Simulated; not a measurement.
# Elastic constants of HfCo at 8 GPa (stress–strain coefficients): input and output

Level of theory: DFT PBEsol, scalar-relativistic, plane waves, PAW.

Launched with:
```bash
dft run input.yaml --threads 1 --pin off --max-ram 3072MiB --backend cpu --events-out ev --progress --plain --runs-dir out
```

Input (bare energies are in eV):
```yaml
crystal:
  lattice:
    - [3.068746231, 0.0, 0.0]
    - [0.0, 3.068746231, 0.0]
    - [0.0, 0.0, 3.068746231]
  atoms:
    - { symbol: Hf, position: [0.5, 0.5, 0.5] }
    - { symbol: Co, position: [0.0, 0.0, 0.0] }
basis:
  ecutwfc: 420
kpoints:
  mp_grid: { grid: [14, 14, 14] }
hamiltonian:
  xc: pbesol
scf:
  occupations: { method: fermi_dirac, width: 0.15 }
output:
  forces: true
  stress: true
  eigenvalues: true
elastic:
  mode: relaxed_ion
  amplitude: 0.005
```

From the output:
```
--- Elastic constants: 2 strain directions × 4 members + reference (group order 48) ---
  dense FFT box of the reference and of every strained cell: 24×24×24
  strains applied: 11, 23; error gains: componentwise 1.00 (the most a stress slope's error grows in a printed constant), spectral 1.73 (1 for all six strains in a standard setting)
  C = ∂σ_k/∂η_j (tension-positive GPa; Voigt order 11 22 33 23 13 12):
       274.607    176.348    176.348     -0.000     -0.000     -0.000
       176.348    274.607    176.348     -0.000     -0.000     -0.000
       176.348    176.348    274.607     -0.000     -0.000     -0.000
        -0.000     -0.000     -0.000     61.044      0.000      0.000
         0.000      0.000     -0.000      0.000     61.044      0.000
         0.000     -0.000      0.000      0.000      0.000     61.044
  reference stress σ⁰ (GPa):     -8.000     -8.000     -8.000      0.000      0.000      0.000
  C* (energy form; C + prestress term) asymmetry max|C*_kj − C*_jk| = 2.842e-14 GPa — a small one proves nothing (zero by symmetry where the batch's group is 432, −43m or m−3m); a large one is finite-difference/SCF noise where every solve ...
  moduli (Voigt/Reuss/Hill, GPa): K = 209.10/209.10/209.10   G = 56.28/55.65/55.96   E = 154.14   ν = 0.377
  mechanically stable: yes (min eigenvalue of sym C = 61.04 GPa)
  strain η (Voigt 11):  stress-route row diagonal C_11 = 274.61 GPa, energy-path curvature d²(F+E_count+ΔE)/dδ²/Ω₀ = 274.50 GPa
    cells at ±δ against ±2δ: C11 274.64 and 274.75 GPa, apart by 0.04 % of the column's largest entry
         δ    σ_11 (GPa) F (eV) n_scf n_hpsi n_pw
    -1.000e-2     -10.7968      -20691.8086326      13  204025    574   relax 0 steps, max|allowed force component| 2.52e-29 eV/Å
    -5.000e-3      -9.3855      -20691.8177301       6  157158    587   relax 0 steps, max|allowed force component| 1.89e-29 eV/Å
     5.000e-3      -6.6391      -20691.8321633       6  151959    587   relax 0 steps, max|allowed force component| 1.93e-29 eV/Å
     1.000e-2      -5.3018      -20691.8375447      10  157247    591   relax 0 steps, max|allowed force component| 1.89e-29 eV/Å
  strain η (Voigt 23):  stress-route row diagonal C_44 = 61.04 GPa, energy-path curvature d²(F+E_count+ΔE)/dδ²/Ω₀ = 64.87 GPa
    cells at ±δ against ±2δ: C44 61.05 and 61.09 GPa, apart by 0.05 % of the column's largest entry
         δ    σ_23 (GPa) F (eV) n_scf n_hpsi n_pw
    -1.000e-2      -0.6109      -20691.8249810      10  276791    587   relax 0 steps, max|allowed force component| 1.30e-29 eV/Å
    -5.000e-3      -0.3053      -20691.8254220       5  239393    587   relax 0 steps, max|allowed force component| 1.58e-30 eV/Å
     5.000e-3       0.3053      -20691.8254220       5  234600    587   relax 0 steps, max|allowed force component| 6.31e-30 eV/Å
     1.000e-2       0.6109      -20691.8249810       9  250338    587   relax 0 steps, max|allowed force component| 2.52e-29 eV/Å
```

It took 2.9 min on 1 thread of Arm Neoverse V1 (shared host), peak memory 0.6 GiB.

In a metal, frequencies and elastic constants depend on the k mesh and the smearing, soft modes and shear constants most. Spin polarisation was left out, and a magnetic state may lie lower. Spin–orbit coupling is left out, which can shift energies with elements as heavy as these. Other phases may be more stable at this pressure.